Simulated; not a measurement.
Runs of the program on NbIr. Symmetry: P4/mmm, No. 123, tetragonal system. The conventional cell has a = 2.850 Å, b = 2.850 Å, c = 3.861 Å, α = 90.00°, β = 90.00°, γ = 90.00°. Ir (site symmetry 4/mmm) has 8 Nb at 2.79 Å and 4 Ir at 2.85 Å as nearest neighbours. Nb (site symmetry 4/mmm) has 8 Ir at 2.79 Å and 4 Nb at 2.85 Å as nearest neighbours.

```csv
task,level,potentials or basis,spin,k mesh,cutoff (eV),points for each segment of the path,mesh quality,gap on the mesh (eV),pressure (GPa),V0 of scaled cells (Å³/atom),B0 (GPa)
band structure,PBE,built-in PAW,off,9 × 9 × 7,420,14,not flagged,none,(a),-,-
single point,PBE,built-in PAW,off,3 × 3 × 3,420,-,coarse,none,6.4,-,-
band structure,BLYP,built-in PAW,off,9 × 9 × 7,420,14,not flagged,none,17.5,-,-
single point,PBE,built-in PAW,off,9 × 9 × 7,300,-,not flagged,none,5.7,-,-
equation of state,PBE,built-in PAW,"SOC, no magnetisation",9 × 9 × 7,420,-,not flagged,-,-,16.06,(b)
band structure,PBE,NC,off,9 × 9 × 7,1116,14,not flagged,none,6.3,-,-
equation of state,PBEsol,built-in PAW,off,9 × 9 × 7,420,-,not flagged,-,-,15.55,280
single point,PBE,built-in PAW,off,16 × 16 × 12,420,-,not flagged,none,6.4,-,-
```

Alike in all rows: cell as given; smearing fermi-dirac 0.05 eV.

Task: Estimate the missing entries.

Result: (a) 6.2; (b) 255.

Caveats: some runs use coarse meshes; spin-orbit coupling is left out, which moves the levels of the heavy elements (some runs); the cell was scaled at fixed shape and fractional positions, which overstates the stiffness of a crystal with free parameters, most of all of layers and chains (some runs); so large a pressure means that the cell lies far from this level's equilibrium, or that cutoff or potentials fall short (some runs); the PAW data sets come from PBE, with cores solved anew for the run's functional, which leaves a small shift of forces and pressure (some runs); the pressure holds a Pulay correction of +10.1 GPa for the finite cutoff (some runs); the cutoff lies under the one recommended for these potentials (some runs).

A k mesh can miss the band edges, and rows without SOC leave out spin-orbit coupling on Ir, Nb.

A gap of «none» marks a metal or a gap under the smearing width.

Wall time of the runs with 2 atoms in the input: PBE single point (3 runs), 0.38 to 5.4 s each; BLYP band structure, 2.1 s; PBE band structure (2 runs), 2.1 to 8.1 s each; PBEsol equation of state, 8.1 s; PBE equation of state with spin-orbit coupling, 42 s. They ran on 2 threads of Arm Neoverse V1. The times give a sense of scale, and aren't a controlled comparison. The hosts were shared, so the times are rough. The program was a development build.
